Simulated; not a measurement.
Na₂HgO₂, a database entry at a rescaled volume

```
Na O Hg
1.0
     0.00000    3.39021    0.00000
     3.39021    0.00000    0.00000
     1.69510    1.69510   -6.60198
Na O Hg
2 2 1
Direct
  0.32500 0.32500 0.35000
  0.67500 0.67500 0.65000
  0.14700 0.14700 0.70600
  0.85300 0.85300 0.29400
  0.00000 0.00000 0.00000
```

Single point with PBE, no spin polarisation. Cutoff 420 eV, PAW datasets, 8×8×8 Γ-centred k mesh, fermi-dirac filling (width 0.1 eV).

Q: What does the stress say?

A: The pressure is 5.1 GPa (compression positive), so with the atoms held at these fractions the cell would first expand; the forces are large, so a full relaxation may end otherwise. The principal stresses 2.6, 2.6, 10.0 GPa differ, so its shape would change too.

Q: What is the band gap?

A: The gap is 1.84 eV, indirect (the least direct gap found is 1.92 eV).

Q: What do density and ELF say about some of the short contacts?

A: O–Hg at 1.94 Å: least valence density 1.05 e/Å³ and ELF 0.36 there. Na–O at 2.35 Å: least valence density 0.13 e/Å³ and ELF 0.02 there, a closed-shell (ionic or weak) contact. Both are smooth PAW fields, read partly inside the augmentation spheres.

Q: Which atom feels the largest force, and which way?

A: The largest is on O3 (and as large on other atoms): 0.99 eV/Å, components (0.00, 0.00, 0.99). It makes 180° with the line to a nearest neighbour, Hg5 at 1.94 Å, pointing away from it.

Origin: a database entry at a rescaled volume. Caveats: no spin-orbit coupling, which can shift this gap by tenths of an eV.

Cost: the run behind this (5 atoms in its input) took 34 s on one thread (processor not recorded). The program was a development build.
